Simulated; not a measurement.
# CaGaSiH: energy along a strain

CaGaSiH, P3m1, a = 4.091 Å, c = 4.763 Å (as given, not relaxed at this level: -2.3 GPa, forces to 0.03 eV/Å). The structure is a COD entry; whether it is the stable form wasn't checked. The program: PBEsol, PAW, 420 eV, Γ-centred 12×12×8 mesh on 4 atoms, Gaussian smearing 0.03 eV; no spin polarisation. Cell vectors (Å): 4.091 0.000 0.000; -2.046 3.543 0.000; 0.000 0.000 4.763. The cell is strained by x per cent times the pattern (1 1 0 0 0 0) in the order xx yy zz yz xz xy (engineering shears), with fractional coordinates held. y is the free energy over the start, V0 = 17.259 Å³/atom.

| x (%) | y (meV/atom) |
| --- | --- |
| -2.00 | ? |
| -1.50 | -2.86 |
| -1.00 | -2.98 |
| -0.50 | -2.01 |
| 0.00 | 0.00 |
| 0.50 | 3.01 |
| 1.00 | 6.97 |
| 1.50 | 11.85 |
| 1.75 | 14.62 |
| 2.00 | 17.59 |

Problem. Fit y = c1 x + c2 x² + c3 x³ to the other rows, get the stiffness along the pattern, and predict the missing energy.

Solution. Least squares on the rows shown. y = 5.0346 x + 1.9976 x² − 0.058351 x³. The clamped-ion stiffness p·C·p = 2 × 19.98 eV × 160.2 / 17.259 Å³ = 371 GPa (second derivative at the start, which stands under stress). At x = -2.00 the fit asked for gives -1.61 meV/atom. The run gave -1.59 meV/atom, so the fit is 0.02 meV/atom too low, a small miss on the scale of the series.

Time and hardware: 10 of the runs behind this (PBEsol single point; inputs of 4 atoms) took 15 to 23 s of wall time each (median 16 s), on one thread of Arm Neoverse V1 or Arm Neoverse V2. Launch command: `dft run input.yaml --threads 1 --pin off --max-ram 2560MiB --backend cpu --events-out ev --progress --plain --runs-dir out`. The hosts were shared, and the program was a development build.
